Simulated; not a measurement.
input.yaml

```yaml
crystal:
  lattice:
    - [4.5145605808, -1.6837707332, -0.0017593058]
    - [4.5145605808, 1.6837707332, -0.0017593058]
    - [-3.7433284275, 0.0, 6.733346791]
  atoms:
    - { symbol: Nb, position: [0.8401522163, 0.8401522163, 0.799254076] }
    - { symbol: Nb, position: [0.1598477837, 0.1598477837, 0.200745924] }
    - { symbol: P, position: [0.5966191005, 0.5966191005, 0.9026600922] }
    - { symbol: P, position: [0.4033808995, 0.4033808995, 0.0973399078] }
    - { symbol: P, position: [0.1333395757, 0.1333395757, 0.5266274336] }
    - { symbol: P, position: [0.8666604243, 0.8666604243, 0.4733725664] }
basis:
  ecutwfc: 500
kpoints:
  mp_grid: { grid: [12, 12, 6] }
hamiltonian:
  xc: r2scan
scf:
  occupations: { method: gaussian, width: 0.1 }
output:
  forces: true
  stress: true
  eigenvalues: true
  write_density: true
  write_potential: true
  elf: true
  volumetric_format: npy
relax:
  adjacent_minimum: "off"
  f_tol: 0.01
  max_steps: 30
  cell: { stress_tol: 0.1, fix: [volume] }
```

Launched with
```bash
dft run input.yaml --threads 1 --pin off --max-ram 2560MiB --backend cpu --events-out ev --progress --plain --runs-dir out
```

All numbers below come from an electronic-structure code, DFT r2SCAN, scalar-relativistic, plane waves, PAW.

Abridged output (iterations and final results):

```
SCF iter   1: F=—  HF=-12168.313900 eV  |F-HF|=—  |Δ(HF+E_count)|=         —  Δρ=9.82e-3  dr2=9.91e-2  dr2_τ=5.63e-2  ethr=1.77e-3  ⟨swp⟩=6.2  Hψ=33524  notcnv=0
SCF iter   2: F=—  HF=-12168.381451 eV  |F-HF|=—  |Δ(HF+E_count)|=   6.76e-2  Δρ=5.26e-3  dr2=1.90e-2  dr2_τ=3.18e-3  ethr=2.15e-4  ⟨swp⟩=2.7  Hψ=14358  notcnv=0  defer=371
SCF iter   3: F=—  HF=-12168.388007 eV  |F-HF|=—  |Δ(HF+E_count)|=   6.56e-3  Δρ=1.92e-3  dr2=2.95e-3  dr2_τ=2.27e-4  ethr=4.12e-5  ⟨swp⟩=2.6  Hψ=11803  notcnv=0  defer=371
SCF iter   4: F=—  HF=-12168.389063 eV  |F-HF|=—  |Δ(HF+E_count)|=   1.06e-3  Δρ=2.66e-4  dr2=1.01e-4  dr2_τ=4.54e-6  ethr=6.41e-6  ⟨swp⟩=2.6  Hψ=10803  notcnv=0  defer=371
SCF iter   5: F=—  HF=-12168.389092 eV  |F-HF|=—  |Δ(HF+E_count)|=   2.90e-5  Δρ=6.80e-5  dr2=7.37e-6  dr2_τ=1.96e-7  ethr=2.20e-7  ⟨swp⟩=2.0  Hψ=9499  notcnv=0  defer=371
SCF iter   6: F=—  HF=-12168.389066 eV  |F-HF|=—  |Δ(HF+E_count)|=   2.63e-5  Δρ=1.85e-5  dr2=6.04e-7  dr2_τ=6.57e-8  ethr=1.60e-8  ⟨swp⟩=2.0  Hψ=10235  notcnv=0  defer=371
SCF iter   7: F=-12168.389066 eV  HF=-12168.389066 eV  |F-HF|=1.59e-9  |Δ(HF+E_count)|=   8.11e-8  Δρ=3.16e-6  dr2=1.88e-8  dr2_τ=4.50e-10  ethr=2.17e-10  ⟨swp⟩=14.7  Hψ=55586  notcnv=0
SCF 1 converged in 7 iterations: F = -12168.389066 eV  dr2 = 1.88e-8
relax step   1: F+E_penalty+E_count = -12168.38906587 eV  Δ(F+E_penalty+E_count) = +0.000e0 eV  max|allowed force component| = 1.110e-1 eV/Å  Δτ_max = 0.0000 Å  P = -8.422 GPa  Ω = 102.345 Å³  fix = [volume]  reactions: volume -8.422 GPa (7 SCF iters, dr2 threshold 1.00e-7 eV, accepted)
Basis set: ecut = 500 eV, 2615 PW (Γ), exchange–correlation on 144×144×240 points (64 copies of the dense FFT grid, shifted against one another)
Initial density: handed on by an earlier stage of this run
Initial wavefunctions: those handed on with the density
SCF iter   1: F=—  HF=-12168.380653 eV  |F-HF|=—  |Δ(HF+E_count)|=         —  Δρ=1.25e-3  dr2=1.46e-3  dr2_τ=5.45e-3  ethr=3.18e-6  ⟨swp⟩=2.1  Hψ=43533  notcnv=0
SCF iter   2: F=—  HF=-12168.385782 eV  |F-HF|=—  |Δ(HF+E_count)|=   5.13e-3  Δρ=7.63e-4  dr2=4.80e-4  dr2_τ=1.58e-5  ethr=3.17e-6  ⟨swp⟩=2.0  Hψ=12252  notcnv=0
SCF iter   3: F=—  HF=-12168.385851 eV  |F-HF|=—  |Δ(HF+E_count)|=   6.91e-5  Δρ=2.00e-4  dr2=4.97e-5  dr2_τ=8.56e-6  ethr=1.04e-6  ⟨swp⟩=2.3  Hψ=10433  notcnv=0
SCF iter   4: F=—  HF=-12168.385859 eV  |F-HF|=—  |Δ(HF+E_count)|=   8.31e-6  Δρ=7.47e-5  dr2=5.43e-6  dr2_τ=5.61e-7  ethr=1.08e-7  ⟨swp⟩=2.1  Hψ=10052  notcnv=0
SCF iter   5: F=—  HF=-12168.385861 eV  |F-HF|=—  |Δ(HF+E_count)|=   1.58e-6  Δρ=4.04e-5  dr2=1.76e-6  dr2_τ=1.08e-7  ethr=1.18e-8  ⟨swp⟩=2.8  Hψ=10939  notcnv=0
SCF iter   6: F=-12168.385861 eV  HF=-12168.385861 eV  |F-HF|=1.49e-8  |Δ(HF+E_count)|=   5.06e-7  Δρ=8.46e-6  dr2=7.49e-8  dr2_τ=3.85e-9  ethr=1.30e-9  ⟨swp⟩=11.0  Hψ=53910  notcnv=0
SCF 2 converged in 6 iterations: F = -12168.385861 eV  dr2 = 7.49e-8
relax step   2: F+E_penalty+E_count = -12168.38586133 eV  Δ(F+E_penalty+E_count) = +3.205e-3 eV  max|allowed force component| = 8.009e-2 eV/Å  Δτ_max = 0.0204 Å  P = -7.853 GPa  Ω = 102.345 Å³  energy of the carried Pulay correction = +1.767e-17 eV  fix = [volume]  (6 SCF iters, dr2 threshold 6.00e-7 eV, rejected (line search))
Basis set: ecut = 500 eV, 2611 PW (Γ), exchange–correlation on 144×144×240 points (64 copies of the dense FFT grid, shifted against one another)
SCF iter   1: F=—  HF=-12168.388893 eV  |F-HF|=—  |Δ(HF+E_count)|=         —  Δρ=7.86e-4  dr2=5.90e-4  dr2_τ=2.57e-3  ethr=1.25e-6  ⟨swp⟩=3.1  Hψ=42654  notcnv=0
SCF iter   2: F=—  HF=-12168.391330 eV  |F-HF|=—  |Δ(HF+E_count)|=   2.44e-3  Δρ=4.68e-4  dr2=1.76e-4  dr2_τ=6.91e-6  ethr=1.25e-6  ⟨swp⟩=2.0  Hψ=12587  notcnv=0
SCF iter   3: F=—  HF=-12168.391366 eV  |F-HF|=—  |Δ(HF+E_count)|=   3.64e-5  Δρ=1.32e-4  dr2=2.12e-5  dr2_τ=3.02e-6  ethr=3.83e-7  ⟨swp⟩=2.4  Hψ=10540  notcnv=0
SCF iter   4: F=—  HF=-12168.391370 eV  |F-HF|=—  |Δ(HF+E_count)|=   4.34e-6  Δρ=4.72e-5  dr2=2.39e-6  dr2_τ=2.79e-7  ethr=4.61e-8  ⟨swp⟩=2.1  Hψ=9958  notcnv=0
SCF iter   5: F=—  HF=-12168.391342 eV  |F-HF|=—  |Δ(HF+E_count)|=   2.85e-5  Δρ=2.72e-5  dr2=8.09e-7  dr2_τ=4.44e-8  ethr=5.19e-9  ⟨swp⟩=2.7  Hψ=10296  notcnv=0
SCF iter   6: F=—  HF=-12168.391342 eV  |F-HF|=—  |Δ(HF+E_count)|=   1.95e-7  Δρ=5.91e-6  dr2=3.81e-8  dr2_τ=1.76e-9  ethr=1.76e-9  ⟨swp⟩=2.5  Hψ=10946  notcnv=0
SCF iter   7: F=—  HF=-12168.391342 eV  |F-HF|=—  |Δ(HF+E_count)|=   1.10e-8  Δρ=1.65e-6  dr2=3.30e-9  dr2_τ=1.26e-10  ethr=8.27e-11  ⟨swp⟩=2.5  Hψ=12922  notcnv=0
SCF iter   8: F=-12168.391342 eV  HF=-12168.391342 eV  |F-HF|=2.00e-11  |Δ(HF+E_count)|=  8.24e-10  Δρ=3.83e-7  dr2=1.87e-10  dr2_τ=6.89e-12  ethr=1.00e-12  ⟨swp⟩=6.7  Hψ=43391  notcnv=0
SCF 3 converged in 8 iterations: F = -12168.391342 eV  dr2 = 1.87e-10
relax step   3: F+E_penalty+E_count = -12168.39134198 eV  Δ(F+E_penalty+E_count) = -2.276e-3 eV  max|allowed force component| = 2.219e-2 eV/Å  Δτ_max = 0.0107 Å  P = -8.182 GPa  Ω = 102.345 Å³  fix = [volume]  reactions: volume -8.182 GPa (8 SCF iters, accepted)
SCF iter   1: F=—  HF=-12168.391370 eV  |F-HF|=—  |Δ(HF+E_count)|=         —  Δρ=5.47e-5  dr2=3.25e-6  dr2_τ=6.69e-6  ethr=6.25e-9  ⟨swp⟩=3.0  Hψ=38228  notcnv=0
SCF iter   2: F=—  HF=-12168.391375 eV  |F-HF|=—  |Δ(HF+E_count)|=   4.99e-6  Δρ=3.17e-5  dr2=1.10e-6  dr2_τ=3.05e-8  ethr=6.25e-9  ⟨swp⟩=2.0  Hψ=12092  notcnv=0
SCF iter   3: F=—  HF=-12168.391375 eV  |F-HF|=—  |Δ(HF+E_count)|=   6.85e-8  Δρ=9.16e-6  dr2=9.81e-8  dr2_τ=1.75e-8  ethr=2.38e-9  ⟨swp⟩=2.1  Hψ=9900  notcnv=0
SCF iter   4: F=-12168.391375 eV  HF=-12168.391375 eV  |F-HF|=4.05e-9  |Δ(HF+E_count)|=   2.10e-8  Δρ=3.33e-6  dr2=9.21e-9  dr2_τ=5.53e-10  ethr=6.69e-11  ⟨swp⟩=9.0  Hψ=46741  notcnv=0
SCF 4 converged in 4 iterations: F = -12168.391375 eV  dr2 = 9.21e-9
relax step   4: F+E_penalty+E_count = -12168.39137521 eV  Δ(F+E_penalty+E_count) = -3.323e-5 eV  max|allowed force component| = 1.465e-2 eV/Å  Δτ_max = 0.0008 Å  P = -8.175 GPa  Ω = 102.345 Å³  energy of the carried Pulay correction = +8.834e-18 eV  fix = [volume]  reactions: volume -8.175 GPa (4 SCF iters, dr2 threshold 3.08e-8 eV, accepted)
SCF iter   1: F=—  HF=-12168.391400 eV  |F-HF|=—  |Δ(HF+E_count)|=         —  Δρ=8.91e-5  dr2=1.86e-5  dr2_τ=2.93e-5  ethr=4.05e-8  ⟨swp⟩=2.6  Hψ=36246  notcnv=0
SCF iter   2: F=—  HF=-12168.391413 eV  |F-HF|=—  |Δ(HF+E_count)|=   1.32e-5  Δρ=5.05e-5  dr2=4.48e-6  dr2_τ=1.84e-7  ethr=4.03e-8  ⟨swp⟩=2.8  Hψ=12828  notcnv=0
SCF iter   3: F=—  HF=-12168.391387 eV  |F-HF|=—  |Δ(HF+E_count)|=   2.65e-5  Δρ=1.41e-5  dr2=3.72e-7  dr2_τ=7.83e-8  ethr=9.73e-9  ⟨swp⟩=2.1  Hψ=9451  notcnv=0
SCF iter   4: F=—  HF=-12168.391387 eV  |F-HF|=—  |Δ(HF+E_count)|=   5.16e-9  Δρ=4.07e-6  dr2=1.47e-8  dr2_τ=1.25e-9  ethr=8.08e-10  ⟨swp⟩=2.0  Hψ=9740  notcnv=0
SCF iter   5: F=-12168.391387 eV  HF=-12168.391387 eV  |F-HF|=2.07e-10  |Δ(HF+E_count)|=   9.91e-9  Δρ=1.19e-6  dr2=2.08e-9  dr2_τ=7.90e-11  ethr=2.92e-11  ⟨swp⟩=8.5  Hψ=42581  notcnv=0
SCF 5 converged in 5 iterations: F = -12168.391387 eV  dr2 = 2.08e-9
relax step   5: F+E_penalty+E_count = -12168.39138675 eV  Δ(F+E_penalty+E_count) = -1.154e-5 eV  max|allowed force component| = 4.145e-3 eV/Å  Δτ_max = 0.0010 Å  P = -8.172 GPa  Ω = 102.345 Å³  fix = [volume]  reactions: volume -8.172 GPa (5 SCF iters, dr2 threshold 1.34e-8 eV, accepted)
Initial wavefunctions: pseudopotential atomic-orbital guess (no wavefunctions were taken with the density)
SCF iter   1: F=—  HF=-12168.391417 eV  |F-HF|=—  |Δ(HF+E_count)|=         —  Δρ=6.36e-6  dr2=6.17e-9  dr2_τ=3.57e-8  ethr=9.47e-8  ⟨swp⟩=4.0  Hψ=54894  notcnv=0
SCF iter   2: F=—  HF=-12168.391387 eV  |F-HF|=—  |Δ(HF+E_count)|=   3.04e-5  Δρ=3.32e-6  dr2=1.89e-9  dr2_τ=2.08e-9  ethr=1.34e-11  ⟨swp⟩=3.0  Hψ=15431  notcnv=0
SCF iter   3: F=-12168.391387 eV  HF=-12168.391387 eV  |F-HF|=4.73e-11  |Δ(HF+E_count)|=   2.26e-8  Δρ=4.50e-7  dr2=2.16e-10  dr2_τ=4.58e-11  ethr=1.00e-12  ⟨swp⟩=6.6  Hψ=45428  notcnv=0
SCF 6 converged in 3 iterations: F = -12168.391387 eV  dr2 = 2.16e-10
SCF converged after 3 iterations
Free energy (F): -12168.391387 eV
Harris-Foulkes:  -12168.391387 eV  (|F-HF|=4.73e-11)
Internal energy: -12168.390286 eV  (E = F + TS)
E sigma→0 (E₀):  -12168.390837 eV
Entropy (-TS):   -0.001100 eV (-0.183 meV/atom)
Fermi energy:    11.826124 eV
--- Per-component energies (eV) ---
  E_band       = -217.318282
  E_kinetic    = 1063.365566
  E_local      = -2209.222314  (includes V_loc(G=0)·N_el)
  E_nonlocal   = 367.200433
  E_hartree    = 749.763512
  E_xc         = -573.326526
  E_vxc        = -733.643025  (∫ρ·V_xc dr)
  E_paw        = -8482.021242  (= ΣΔE_a)
  E_vpaw       = -245.530409  (= ΣTr[D̂ρ^β])
  E_aug_tail   = 0.000009  (compensation charges beyond the density's cutoff)
  E_vtau       = 40.984455  (kinetic-family band-sum trace: ∫τ·v_τ [+ j·A + Jᵃ·Aᵃ] dr)
  E_ewald      = -3083.401495
  E_core_change = -0.748230  (= ΣΔE_core)
  E_smearing   = -0.001100  (= −TS)
--- Forces (eV/Å), atoms counted from 1 ---
  atom   1  Nb     0.00118193     0.00000000     0.00415851
  atom   2  Nb    -0.00118193     0.00000000    -0.00415851
  atom   3  P      0.00015441     0.00000000     0.00074448
  atom   4  P     -0.00015441     0.00000000    -0.00074448
  atom   5  P      0.00129820     0.00000000     0.00331181
  atom   6  P     -0.00129820     0.00000000    -0.00331181
--- Stress (GPa, compression-positive) ---
       -8.147206       0.000000       0.007027
        0.000000      -8.177887       0.000000
        0.007027       0.000000      -8.191174
  P = ⅓ Tr σ = -8.1721 GPa (-81.721 kbar)
--- Band table (eV; the first three rows and the last of 242) ---
  k-point 0: bands = ["-44.9570", "-44.9258", "-20.4746", "-20.3178", "-20.2826", "-20.2375", "-20.2038", "-20.1350", "-1.9676", "-0.1148", "2.2352", "3.9755", "5.6742", "6.7576", "6.7806", "9.3574", "9.5034", "9.8786", "9.8965", "9.9488", "10.7979", "10.8792", "11.5805", "12.4787", "13.2262", "13.3249", "14.6127", "15.3816", "15.7432"]
  k-point 1: bands = ["-44.9569", "-44.9259", "-20.4710", "-20.3196", "-20.2823", "-20.2379", "-20.2034", "-20.1373", "-1.8889", "-0.2938", "2.3308", "3.9820", "5.7174", "6.7442", "6.9493", "9.2733", "9.3972", "9.4539", "9.9554", "10.2001", "10.8335", "10.9207", "11.4195", "12.7616", "12.9852", "13.4030", "14.6610", "15.4257", "15.5876"]
  k-point 2: bands = ["-44.9567", "-44.9261", "-20.4633", "-20.3236", "-20.2815", "-20.2387", "-20.2026", "-20.1421", "-1.6739", "-0.6806", "2.4853", "3.9902", "5.9051", "6.6608", "7.3345", "8.5867", "9.4221", "9.5095", "9.9307", "10.1343", "10.7726", "11.0356", "11.4307", "12.2795", "13.3991", "13.8502", "14.6983", "15.1154", "15.1904"]
  k-point 241: bands = ["-44.9565", "-44.9260", "-20.4728", "-20.3404", "-20.2809", "-20.2394", "-20.2033", "-20.1370", "-0.3937", "0.0284", "0.8933", "1.4908", "6.2766", "6.3889", "9.4630", "9.5442", "9.7925", "9.9380", "10.1562", "10.7596", "11.0326", "11.2855", "11.8041", "12.3884", "13.3822", "13.4200", "13.9046", "14.8826", "14.9269"]
--- Relaxed structure (5 steps of the walk, 4 accepted, 1 SCFs on fresh bases) ---
  F+E_penalty+E_count = -12168.39138666 eV   max|allowed force component| = 4.159e-3 eV/Å   (the final SCF, on the basis selected at the relaxed cell)
  cell:  # Å, volume = 102.3447 Å³
    - [4.50758580, -1.68780183, -0.00541424]
    - [4.50758580, 1.68780183, -0.00541424]
    - [-3.74299743, 0.0, 6.73069728]
  atoms:
    - { symbol: Nb, position: [0.84018583, 0.84018583, 0.79929844] }
    - { symbol: Nb, position: [0.15981416, 0.15981416, 0.20070155] }
    - { symbol: P, position: [0.59641226, 0.59641226, 0.90407752] }
    - { symbol: P, position: [0.40358773, 0.40358773, 0.09592247] }
    - { symbol: P, position: [0.13340048, 0.13340048, 0.52686568] }
    - { symbol: P, position: [0.86659951, 0.86659951, 0.47313431] }
```

The relaxation met its thresholds.

It took 4 min on 1 thread of Intel(R) Xeon(R) 6975P-C (Granite Rapids), on a shared host, peak memory 1.2 GiB.